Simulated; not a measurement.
# Ti2AlN: convergence and cost

The task, for Ti2AlN: test the occupation rule and width.

Computed with an electronic-structure code (DFT PBE, scalar-relativistic, plane waves, PAW, unless a step's input says otherwise).

1 further run of the same task is left out (set aside as unsound or not needed). Runs told in other sessions of the task aren't counted.

**What is known from experiment.**

Reciprocal space maps of a 600 nm sputtered epitaxial film, grown on MgO(111) with a TiN seed layer, give $a = 2.98$ Å and $c = 13.68$ Å, which the source finds in good agreement with tabulated values [1]. The film's $c$ is nonetheless about 0.5 % longer than the tabulated one, and its $a$ slightly shorter. Thermal expansion and zero-point motion lengthen both axes relative to a static calculation, by roughly 0.2 % at room temperature.

Soft x-ray emission from such a film places the main N $K$ peak (N $2p$–Ti $3d$ states) at $-4.8$ eV and the main Al $L_1$ peak (Al $3p$–Ti $3d$) at $-1.6$ eV relative to the Fermi level [1]. These are maxima of broadened spectra, to be compared with $p$-projected densities of states weighted by transition matrix elements, not with single eigenvalues.

A film resistivity of 0.39 $\mu\Omega\,$m is quoted from earlier work [1]. The Ti $L_3$–$L_2$ peak splitting of 6.2 eV is an experimental value used in the fitted emission spectra of both Ti$_2$AlN and TiN [1].

More doubtful is a spacing of 0.242 nm, seen by HRTEM in microwave-sintered powder and assigned to $(10\bar{1}2)$ with a $[0001]$ zone axis [2]: those planes do not belong to that zone.

Sources

[1] "Bonding mechanism in the nitrides Ti2AlN and TiN: an experimental and theoretical investigation" (2011, arXiv:1112.6145)
[2] "Formation Mechanism of High-Purity Ti2AlN Powders under Microwave Sintering" (2020, doi:10.3390/ma13235356)

This is context; the session makes no direct comparison.

### 1 Starting point

It takes space group P6_3/mmc (No. 194, hexagonal). Conventional cell: a = 2.980 Å, b = 2.980 Å, c = 13.624 Å, α = 90.00°, β = 90.00°, γ = 120.00°. Around Ti (site symmetry 3m) lie 3 N at 2.08 Å. Al (site symmetry -6m2) is surrounded by 6 Ti at 2.82 Å and 6 Al at 2.98 Å. N (site symmetry -3m) has 6 Ti at 2.08 Å in its first shell of neighbours.

Structure file:

```
CELL_PARAMETERS angstrom
2.98003 0.00000 0.00000
-1.49002 2.58078 0.00000
0.00000 0.00000 13.62440
ATOMIC_POSITIONS crystal
Ti 0.33333 0.66667 0.08584
Ti 0.66667 0.33333 0.58584
Ti 0.66667 0.33333 0.91416
Ti 0.33333 0.66667 0.41416
Al 0.33333 0.66667 0.75000
Al 0.66667 0.33333 0.25000
N 0.00000 0.00000 0.00000
N 0.00000 0.00000 0.50000
```

The structure comes from the Materials Project (structure only); it is used as listed.

### 2 The base input

input.yaml reads:

```yaml
crystal:
  lattice:
    - [2.9800311064, 0.0, 0.0]
    - [-1.4900155532, 2.5807826422, 0.0]
    - [0.0, 0.0, 13.62440329]
  atoms:
    - { symbol: Ti, position: [0.33333333, 0.66666667, 0.08584332] }
    - { symbol: Ti, position: [0.66666667, 0.33333333, 0.58584332] }
    - { symbol: Ti, position: [0.66666667, 0.33333333, 0.91415668] }
    - { symbol: Ti, position: [0.33333333, 0.66666667, 0.41415668] }
    - { symbol: Al, position: [0.33333333, 0.66666667, 0.75] }
    - { symbol: Al, position: [0.66666667, 0.33333333, 0.25] }
    - { symbol: "N", position: [0.0, 0.0, 0.0] }
    - { symbol: "N", position: [0.0, 0.0, 0.5] }
basis:
  ecutwfc: 420
kpoints:
  mp_grid: { grid: [12, 12, 4] }
hamiltonian:
  xc: pbe
scf:
  occupations: { method: gaussian, width: 0.1 }
output:
  forces: true
  stress: true
  eigenvalues: true
  populations: true
```

It was run beforehand and gave: -1481.3834 eV/atom at zero smearing, pressure 1.42 GPa, largest force 0.132 eV/Å, no gap on the mesh, in 7 SCF cycles and 17 s.

### 3 Occupation rule and width: Gaussian 0.01 eV

input.yaml reads:

```yaml
crystal:
  lattice:
    - [2.9800311064, 0.0, 0.0]
    - [-1.4900155532, 2.5807826422, 0.0]
    - [0.0, 0.0, 13.62440329]
  atoms:
    - { symbol: Ti, position: [0.3333333333, 0.6666666667, 0.08584332] }
    - { symbol: Ti, position: [0.6666666667, 0.3333333333, 0.58584332] }
    - { symbol: Ti, position: [0.6666666667, 0.3333333333, 0.91415668] }
    - { symbol: Ti, position: [0.3333333333, 0.6666666667, 0.41415668] }
    - { symbol: Al, position: [0.3333333333, 0.6666666667, 0.75] }
    - { symbol: Al, position: [0.6666666667, 0.3333333333, 0.25] }
    - { symbol: "N", position: [0.0, 0.0, 0.0] }
    - { symbol: "N", position: [0.0, 0.0, 0.5] }
basis:
  ecutwfc: 420
kpoints:
  mp_grid: { grid: [12, 12, 4] }
hamiltonian:
  xc: pbe
scf:
  occupations: { method: gaussian, width: 0.01 }
output:
  forces: true
  stress: true
  eigenvalues: true
```

The run is started by

```sh
$ dft run input.yaml --threads 2 --pin off --max-ram 5120MiB --backend cpu --events-out ev --progress --plain --runs-dir out
```

Standard output, cut to the lines that bear on the results:

```text
Warning: RAYON_NUM_THREADS=2 ignored (pool sized by the plan → 2); use --threads N
[...]
Pseudopotentials: kind: paw
Pseudopotential: Ti, paw, valence charge 12, recommended cutoff 420 eV (normal), Ti.paw
Pseudopotential: Al, paw, valence charge 3, recommended cutoff 420 eV (normal), Al.paw
Pseudopotential: N, paw, valence charge 5, recommended cutoff 420 eV (normal), N.paw
Functional definition: PBE
[...]
Crystal: 8 atoms, lattice volume = 104.783 Å³
Basis set: ecut = 420 eV, 1989 PW (Γ), exchange–correlation on 40×40×192 points (8 copies of the dense FFT grid, shifted against one another)
Bands: 40, of which v1, the nominal top of the filled ones, is band 32 counted from 1 (31 counted from 0)
Symmetry: 24 space group operations
Space group: P63/mmc (ITA 194), of the structure as read, at distance tolerance 4.7e-5 Å
k-points: 57 of 576
[...]
SCF iter   1: F=—  HF=-11851.093567 eV  |F-HF|=—  |Δ(HF+E_count)|=         —  Δρ=7.18e-3  dr2=1.51e-1  ethr=1.77e-3  ⟨swp⟩=6.1  Hψ=9354  notcnv=0
[...]
SCF iter   7: F=-11851.068585 eV  HF=-11851.068585 eV  |F-HF|=5.03e-9  |Δ(HF+E_count)|=   8.76e-9  Δρ=2.34e-6  dr2=7.25e-9  ethr=1.56e-10  ⟨swp⟩=10.0  Hψ=8468  notcnv=0
[...]
SCF converged after 7 iterations
Free energy (F): -11851.068585 eV
[...]
E sigma→0 (E₀):  -11851.068532 eV
Entropy (-TS):   -0.000107 eV (-0.013 meV/atom)
Fermi energy:    12.837060 eV
[...]
--- Forces (eV/Å), atoms counted from 1 ---
  atom   1  Ti    -0.00000000     0.00000000    -0.12179492
  atom   2  Ti    -0.00000000    -0.00000000    -0.12179492
  atom   3  Ti    -0.00000000    -0.00000000     0.12179492
  atom   4  Ti    -0.00000000     0.00000000     0.12179492
  atom   5  Al     0.00000000     0.00000000     0.00000000
  atom   6  Al     0.00000000    -0.00000000     0.00000000
  atom   7  N     -0.00000000    -0.00000000    -0.00000000
  atom   8  N     -0.00000000     0.00000000     0.00000000
[...]
--- Stress (GPa, compression-positive) ---
        1.631388       0.000000       0.000000
        0.000000       1.631388      -0.000000
        0.000000      -0.000000       0.956803
  P = ⅓ Tr σ = 1.4065 GPa (14.065 kbar)
--- Band table (eV; the first three rows and the last of 57) ---
[...]
```

Wall time 16 s (2 threads of Intel Xeon at 2.50GHz (Skylake/Cascade Lake), shared host); peak memory 0.52 GiB.

Result: -1481.3836 eV/atom at zero smearing, pressure 1.41 GPa, largest force 0.122 eV/Å and no gap on the mesh.

### 4 Occupation rule and width: Gaussian 0.3 eV

input.yaml, as its differences from that of step 3:

```diff
@@ -21,3 +21,3 @@
 scf:
-  occupations: { method: gaussian, width: 0.01 }
+  occupations: { method: gaussian, width: 0.3 }
 output:
```

The run is started by

```sh
$ dft run input.yaml --threads 2 --pin off --max-ram 5120MiB --backend cpu --events-out ev --progress --plain --runs-dir out
```

Standard output, cut to the lines that bear on the results:

```text
[...]
SCF converged after 7 iterations
Free energy (F): -11851.146475 eV
[...]
E sigma→0 (E₀):  -11851.065319 eV
Entropy (-TS):   -0.162312 eV (-20.289 meV/atom)
Fermi energy:    12.837218 eV
[...]
--- Forces (eV/Å), atoms counted from 1 ---
  atom   1  Ti    -0.00000000     0.00000000    -0.12104638
  atom   2  Ti    -0.00000000    -0.00000000    -0.12104638
  atom   3  Ti     0.00000000    -0.00000000     0.12104638
  atom   4  Ti     0.00000000     0.00000000     0.12104638
  atom   5  Al     0.00000000     0.00000000     0.00000000
  atom   6  Al    -0.00000000    -0.00000000     0.00000000
  atom   7  N     -0.00000000    -0.00000000    -0.00000000
  atom   8  N     -0.00000000    -0.00000000     0.00000000
[...]
--- Stress (GPa, compression-positive) ---
        1.811872       0.000000       0.000000
        0.000000       1.811872      -0.000000
        0.000000      -0.000000       0.994591
  P = ⅓ Tr σ = 1.5394 GPa (15.394 kbar)
--- Band table (eV; the first three rows and the last of 57) ---
[...]
```

Wall time 15 s (2 threads of Intel Xeon at 2.50GHz (Skylake/Cascade Lake), shared host); peak memory 0.52 GiB.

Result: -1481.3832 eV/atom at zero smearing, pressure 1.54 GPa, largest force 0.121 eV/Å and no gap on the mesh.

### 5 Occupation rule and width set to Gaussian 0.5 eV

input.yaml, as its differences from that of step 4:

```diff
@@ -21,3 +21,3 @@
 scf:
-  occupations: { method: gaussian, width: 0.3 }
+  occupations: { method: gaussian, width: 0.5 }
 output:
```

The run is started by

```sh
$ dft run input.yaml --threads 2 --pin off --max-ram 5120MiB --backend cpu --events-out ev --progress --plain --runs-dir out
```

Standard output, cut to the lines that bear on the results:

```text
[...]
SCF converged after 7 iterations
Free energy (F): -11851.289685 eV
[...]
E sigma→0 (E₀):  -11851.066378 eV
Entropy (-TS):   -0.446614 eV (-55.827 meV/atom)
Fermi energy:    12.840572 eV
[...]
--- Forces (eV/Å), atoms counted from 1 ---
  atom   1  Ti     0.00000000     0.00000000    -0.13185487
  atom   2  Ti    -0.00000000    -0.00000000    -0.13185487
  atom   3  Ti    -0.00000000    -0.00000000     0.13185487
  atom   4  Ti     0.00000000     0.00000000     0.13185487
  atom   5  Al     0.00000000     0.00000000     0.00000000
  atom   6  Al     0.00000000    -0.00000000     0.00000000
  atom   7  N     -0.00000000    -0.00000000     0.00000000
  atom   8  N     -0.00000000    -0.00000000     0.00000000
[...]
--- Stress (GPa, compression-positive) ---
        2.091543       0.000000       0.000000
        0.000000       2.091543       0.000000
        0.000000       0.000000       1.158670
  P = ⅓ Tr σ = 1.7806 GPa (17.806 kbar)
--- Band table (eV; the first three rows and the last of 57) ---
[...]
```

Run time: 16 s. Hardware: 2 threads of Intel Xeon at 2.50GHz (Skylake/Cascade Lake), shared host; peak memory 0.53 GiB.

Result: -1481.3833 eV/atom at zero smearing, pressure 1.78 GPa, largest force 0.132 eV/Å and no gap on the mesh.

### 6 Occupation rule and width set to Fermi–Dirac 0.01 eV

input.yaml, as its differences from that of step 5:

```diff
@@ -21,3 +21,3 @@
 scf:
-  occupations: { method: gaussian, width: 0.5 }
+  occupations: { method: fermi_dirac, width: 0.01 }
 output:
```

The run is started by

```sh
$ dft run input.yaml --threads 2 --pin off --max-ram 5120MiB --backend cpu --events-out ev --progress --plain --runs-dir out
```

Standard output, cut to the lines that bear on the results:

```text
[...]
SCF converged after 7 iterations
Free energy (F): -11851.068854 eV
[...]
E sigma→0 (E₀):  -11851.068501 eV
Entropy (-TS):   -0.000706 eV (-0.088 meV/atom)
Fermi energy:    12.834816 eV
[...]
--- Forces (eV/Å), atoms counted from 1 ---
  atom   1  Ti    -0.00000000     0.00000000    -0.12481080
  atom   2  Ti     0.00000000    -0.00000000    -0.12481080
  atom   3  Ti    -0.00000000    -0.00000000     0.12481080
  atom   4  Ti    -0.00000000     0.00000000     0.12481080
  atom   5  Al    -0.00000000     0.00000000     0.00000000
  atom   6  Al    -0.00000000    -0.00000000     0.00000000
  atom   7  N     -0.00000000    -0.00000000    -0.00000000
  atom   8  N     -0.00000000     0.00000000     0.00000000
[...]
--- Stress (GPa, compression-positive) ---
        1.644756       0.000000       0.000000
        0.000000       1.644756      -0.000000
        0.000000      -0.000000       0.930365
  P = ⅓ Tr σ = 1.4066 GPa (14.066 kbar)
--- Band table (eV; the first three rows and the last of 57) ---
[...]
```

Wall time 15 s (2 threads of Intel Xeon at 2.50GHz (Skylake/Cascade Lake), shared host); peak memory 0.51 GiB.

Read-out: -1481.3836 eV/atom at zero smearing, pressure 1.41 GPa, largest force 0.125 eV/Å and no gap on the mesh.

### 7 Occupation rule and width: Methfessel–Paxton 0.02 eV

input.yaml, as its differences from that of step 6:

```diff
@@ -21,3 +21,3 @@
 scf:
-  occupations: { method: fermi_dirac, width: 0.01 }
+  occupations: { method: methfessel_paxton, width: 0.02 }
 output:
```

The run is started by

```sh
$ dft run input.yaml --threads 2 --pin off --max-ram 5120MiB --backend cpu --events-out ev --progress --plain --runs-dir out
```

Standard output, cut to the lines that bear on the results:

```text
[...]
SCF converged after 7 iterations
Stability not checked: this state was not tested for a lower state beside it, because cold or Methfessel-Paxton smearing, or corrected tetrahedra, fill the levels in a way that the test cannot read (fill_not_monotonic; see scf.lower_state_search)
Free energy (F): -11851.068537 eV
[...]
E sigma→0 (E₀):  -11851.068563 eV
Entropy (-TS):   0.000105 eV (0.013 meV/atom)
Fermi energy:    12.836043 eV
[...]
--- Forces (eV/Å), atoms counted from 1 ---
  atom   1  Ti     0.00000000     0.00000000    -0.12042415
  atom   2  Ti    -0.00000000    -0.00000000    -0.12042415
  atom   3  Ti     0.00000000    -0.00000000     0.12042415
  atom   4  Ti     0.00000000     0.00000000     0.12042415
  atom   5  Al     0.00000000     0.00000000     0.00000000
  atom   6  Al    -0.00000000    -0.00000000     0.00000000
  atom   7  N     -0.00000000    -0.00000000    -0.00000000
  atom   8  N     -0.00000000    -0.00000000     0.00000000
[...]
--- Stress (GPa, compression-positive) ---
        1.625926       0.000000       0.000000
        0.000000       1.625926      -0.000000
        0.000000      -0.000000       0.967753
  P = ⅓ Tr σ = 1.4065 GPa (14.065 kbar)
--- Band table (eV; the first three rows and the last of 57) ---
[...]
```

Wall time 16 s (2 threads of Intel Xeon at 2.50GHz (Skylake/Cascade Lake), shared host); peak memory 0.51 GiB.

This run gives -1481.3836 eV/atom at zero smearing, pressure 1.41 GPa, largest force 0.120 eV/Å and no gap on the mesh.

### 8 Occupation rule and width: Methfessel–Paxton 0.05 eV

input.yaml, as its differences from that of step 7:

```diff
@@ -21,3 +21,3 @@
 scf:
-  occupations: { method: methfessel_paxton, width: 0.02 }
+  occupations: { method: methfessel_paxton, width: 0.05 }
 output:
```

The run is started by

```sh
$ dft run input.yaml --threads 2 --pin off --max-ram 5120MiB --backend cpu --events-out ev --progress --plain --runs-dir out
```

Standard output, cut to the lines that bear on the results:

```text
[...]
SCF converged after 7 iterations
Stability not checked: this state was not tested for a lower state beside it, because cold or Methfessel-Paxton smearing, or corrected tetrahedra, fill the levels in a way that the test cannot read (fill_not_monotonic; see scf.lower_state_search)
Free energy (F): -11851.068312 eV
[...]
E sigma→0 (E₀):  -11851.068436 eV
Entropy (-TS):   0.000494 eV (0.062 meV/atom)
Fermi energy:    12.832806 eV
[...]
--- Forces (eV/Å), atoms counted from 1 ---
  atom   1  Ti    -0.00000000     0.00000000    -0.12724789
  atom   2  Ti    -0.00000000    -0.00000000    -0.12724789
  atom   3  Ti     0.00000000    -0.00000000     0.12724789
  atom   4  Ti     0.00000000     0.00000000     0.12724789
  atom   5  Al    -0.00000000     0.00000000     0.00000000
  atom   6  Al     0.00000000    -0.00000000     0.00000000
  atom   7  N     -0.00000000     0.00000000    -0.00000000
  atom   8  N     -0.00000000    -0.00000000     0.00000000
[...]
--- Stress (GPa, compression-positive) ---
        1.657166       0.000000       0.000000
        0.000000       1.657166      -0.000000
        0.000000      -0.000000       0.901225
  P = ⅓ Tr σ = 1.4052 GPa (14.052 kbar)
--- Band table (eV; the first three rows and the last of 57) ---
[...]
```

Wall time 16 s (2 threads of Intel Xeon at 2.50GHz (Skylake/Cascade Lake), shared host); peak memory 0.52 GiB.

Result: -1481.3836 eV/atom at zero smearing, pressure 1.41 GPa, largest force 0.127 eV/Å and no gap on the mesh.

### 9 Occupation rule and width set to Methfessel–Paxton 0.1 eV

input.yaml, as its differences from that of step 8:

```diff
@@ -21,3 +21,3 @@
 scf:
-  occupations: { method: methfessel_paxton, width: 0.05 }
+  occupations: { method: methfessel_paxton, width: 0.1 }
 output:
```

The run is started by

```sh
$ dft run input.yaml --threads 2 --pin off --max-ram 5120MiB --backend cpu --events-out ev --progress --plain --runs-dir out
```

Standard output, cut to the lines that bear on the results:

```text
Warning: RAYON_NUM_THREADS=2 ignored (pool sized by the plan → 2); use --threads N
[...]
[... 5 set-up lines as earlier in the session ...]
[...]
Crystal: 8 atoms, lattice volume = 104.783 Å³
Basis set: ecut = 420 eV, 1989 PW (Γ), exchange–correlation on 40×40×192 points (8 copies of the dense FFT grid, shifted against one another)
Bands: 40, of which v1, the nominal top of the filled ones, is band 32 counted from 1 (31 counted from 0)
[... 2 set-up lines as earlier in the session ...]
k-points: 57 of 576
[...]
Free energy (F): -11851.067550 eV
[...]
E sigma→0 (E₀):  -11851.068035 eV
Entropy (-TS):   0.001941 eV (0.243 meV/atom)
Fermi energy:    12.837866 eV
[...]
--- Forces (eV/Å), atoms counted from 1 ---
  atom   1  Ti     0.00000000     0.00000000    -0.13598653
  atom   2  Ti    -0.00000000    -0.00000000    -0.13598653
  atom   3  Ti     0.00000000    -0.00000000     0.13598653
  atom   4  Ti     0.00000000     0.00000000     0.13598653
  atom   5  Al     0.00000000     0.00000000     0.00000000
  atom   6  Al     0.00000000    -0.00000000     0.00000000
  atom   7  N     -0.00000000     0.00000000     0.00000000
  atom   8  N     -0.00000000    -0.00000000     0.00000000
[...]
--- Stress (GPa, compression-positive) ---
        1.658526       0.000000       0.000000
        0.000000       1.658526      -0.000000
        0.000000      -0.000000       0.886773
  P = ⅓ Tr σ = 1.4013 GPa (14.013 kbar)
--- Band table (eV; the first three rows and the last of 57) ---
[...]
```

Wall time 15 s (2 threads of Intel Xeon at 2.50GHz (Skylake/Cascade Lake), shared host); peak memory 0.52 GiB.

This run gives -1481.3835 eV/atom at zero smearing, pressure 1.40 GPa, largest force 0.136 eV/Å and no gap on the mesh.

### 10 Occupation rule and width set to Methfessel–Paxton 0.3 eV

input.yaml, as its differences from that of step 9:

```diff
@@ -21,3 +21,3 @@
 scf:
-  occupations: { method: methfessel_paxton, width: 0.1 }
+  occupations: { method: methfessel_paxton, width: 0.3 }
 output:
```

The run is started by

```sh
$ dft run input.yaml --threads 2 --pin off --max-ram 5120MiB --backend cpu --events-out ev --progress --plain --runs-dir out
```

Standard output, cut to the lines that bear on the results:

```text
Warning: RAYON_NUM_THREADS=2 ignored (pool sized by the plan → 2); use --threads N
[...]
[... 5 set-up lines as earlier in the session ...]
[...]
Crystal: 8 atoms, lattice volume = 104.783 Å³
Basis set: ecut = 420 eV, 1989 PW (Γ), exchange–correlation on 40×40×192 points (8 copies of the dense FFT grid, shifted against one another)
Bands: 40, of which v1, the nominal top of the filled ones, is band 32 counted from 1 (31 counted from 0)
[... 2 set-up lines as earlier in the session ...]
k-points: 57 of 576
[...]
Free energy (F): -11851.065288 eV
[...]
E sigma→0 (E₀):  -11851.064951 eV
Entropy (-TS):   -0.001349 eV (-0.169 meV/atom)
Fermi energy:    12.836548 eV
[...]
--- Forces (eV/Å), atoms counted from 1 ---
  atom   1  Ti    -0.00000000     0.00000000    -0.12011381
  atom   2  Ti    -0.00000000    -0.00000000    -0.12011381
  atom   3  Ti    -0.00000000    -0.00000000     0.12011381
  atom   4  Ti     0.00000000     0.00000000     0.12011381
  atom   5  Al    -0.00000000     0.00000000     0.00000000
  atom   6  Al     0.00000000    -0.00000000     0.00000000
  atom   7  N     -0.00000000     0.00000000    -0.00000000
  atom   8  N     -0.00000000    -0.00000000     0.00000000
[...]
--- Stress (GPa, compression-positive) ---
        1.648675       0.000000       0.000000
        0.000000       1.648675      -0.000000
        0.000000      -0.000000       0.923340
  P = ⅓ Tr σ = 1.4069 GPa (14.069 kbar)
--- Band table (eV; the first three rows and the last of 57) ---
[...]
```

It took 15 s on 2 threads of Intel Xeon at 2.50GHz (Skylake/Cascade Lake), shared host; peak memory 0.52 GiB.

This run gives -1481.3831 eV/atom at zero smearing, pressure 1.41 GPa, largest force 0.120 eV/Å and no gap on the mesh.

### 11 Occupation rule and width set to cold 0.01 eV

input.yaml, as its differences from that of step 10:

```diff
@@ -21,3 +21,3 @@
 scf:
-  occupations: { method: methfessel_paxton, width: 0.3 }
+  occupations: { method: cold, width: 0.01 }
 output:
```

The run is started by

```sh
$ dft run input.yaml --threads 2 --pin off --max-ram 5120MiB --backend cpu --events-out ev --progress --plain --runs-dir out
```

Standard output, cut to the lines that bear on the results:

```text
[...]
SCF converged after 7 iterations
Stability not checked: this state was not tested for a lower state beside it, because cold or Methfessel-Paxton smearing, or corrected tetrahedra, fill the levels in a way that the test cannot read (fill_not_monotonic; see scf.lower_state_search)
Free energy (F): -11851.068548 eV
[...]
E sigma→0 (E₀):  -11851.068526 eV
Entropy (-TS):   -0.000066 eV (-0.008 meV/atom)
Fermi energy:    12.839038 eV
[...]
--- Forces (eV/Å), atoms counted from 1 ---
  atom   1  Ti     0.00000000     0.00000000    -0.12169492
  atom   2  Ti    -0.00000000    -0.00000000    -0.12169492
  atom   3  Ti     0.00000000    -0.00000000     0.12169492
  atom   4  Ti     0.00000000     0.00000000     0.12169492
  atom   5  Al     0.00000000     0.00000000     0.00000000
  atom   6  Al     0.00000000    -0.00000000     0.00000000
  atom   7  N     -0.00000000     0.00000000     0.00000000
  atom   8  N     -0.00000000     0.00000000     0.00000000
[...]
--- Stress (GPa, compression-positive) ---
        1.630742       0.000000       0.000000
        0.000000       1.630742      -0.000000
        0.000000      -0.000000       0.958124
  P = ⅓ Tr σ = 1.4065 GPa (14.065 kbar)
--- Band table (eV; the first three rows and the last of 57) ---
[...]
```

It took 16 s on 2 threads of Intel Xeon at 2.50GHz (Skylake/Cascade Lake), shared host; peak memory 0.51 GiB.

This run gives -1481.3836 eV/atom at zero smearing, pressure 1.41 GPa, largest force 0.122 eV/Å and no gap on the mesh.

[end of part 1 of 2]
